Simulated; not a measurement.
# Calculated Rb-85 NMR of the central transition for RbLiSO4

Cell: a structure deposited in the COD, its atoms then relaxed with PBE in this cell.

Space group P2_1/c (No. 14); a = 5.2880, b = 8.7310, c = 10.5220 Å, β = 120.08°.

| site | Wyckoff | site symmetry | x | y | z |
| --- | --- | --- | --- | --- | --- |
| Rb | 4e | 1 | 0.4961 | 0.5059 | 0.2269 |
| Li | 4e | 1 | 0.1696 | 0.3196 | 0.4097 |
| S | 4e | 1 | 0.8321 | 0.2085 | 0.0754 |
| O13 | 4e | 1 | 0.8719 | 0.2511 | 0.9486 |
| O17 | 4e | 1 | 0.5457 | 0.2709 | 0.0488 |
| O21 | 4e | 1 | 0.8336 | 0.0390 | 0.0895 |
| O25 | 4e | 1 | 0.0768 | 0.2749 | 0.2128 |

One atom of each set is listed.

Level of theory: DFT, PBE, plane waves and PAW, scalar-relativistic, 420 eV cutoff, Γ-centred 5×3×3 k-points, Fermi–Dirac smearing 0.02 eV.

Rb-85 has I = 5/2 and Q = 276.0 mb (Pyykkö 2018); at 18.8 T its Larmor frequency is ν₀ = 77.6 MHz. Only the quadrupole interaction is simulated: positions count from each site's isotropic chemical shift, and shift anisotropy, dipolar and J coupling are left out.

Simulated pattern of one Rb site (static powder, Gaussian broadening 9 kHz):

offset (kHz), height and a bar:
```
   -137.2          0 
   -128.0         13 ####
   -118.8         32 ##########
   -109.7         35 ##########
   -100.5         37 ###########
    -91.3         39 ############
    -82.1         41 ############
    -72.9         44 #############
    -63.7         47 ##############
    -54.5         51 ###############
    -45.3         56 #################
    -36.1         63 ###################
    -27.0         74 ######################
    -17.8         96 #############################
     -8.6         95 #############################
      0.6         90 ###########################
      9.8        100 ##############################
     19.0         77 #######################
     28.2         43 #############
     37.4         35 ###########
     46.5         32 ##########
     55.7         28 ########
     64.9         11 ###
     74.1          0
```

(1) Which |C_Q| and η does the pattern imply?

## Answers

(1) The pattern spans 190 kHz before broadening and its centre of gravity is at -25.6 kHz, which fixes P_Q; the places of the horns and steps fix η. That gives P_Q = 18.2 MHz, |C_Q| = 16.6 MHz and η = 0.79. The sign of C_Q can't be read from the pattern.

Without spin–orbit coupling (the program notes it for Rb) the gradients can shift by some per cent, and by up to a factor of two, as the program warns.

The relaxation (5 steps) took 4 min of wall time (4 min of CPU time) and 1.1 GiB at its peak, on 1 thread of Arm Neoverse V2 (aarch64; 32 cores open to the job, memory cap 3.0 GiB, no GPU), a shared host with a load of 0.6 a core.
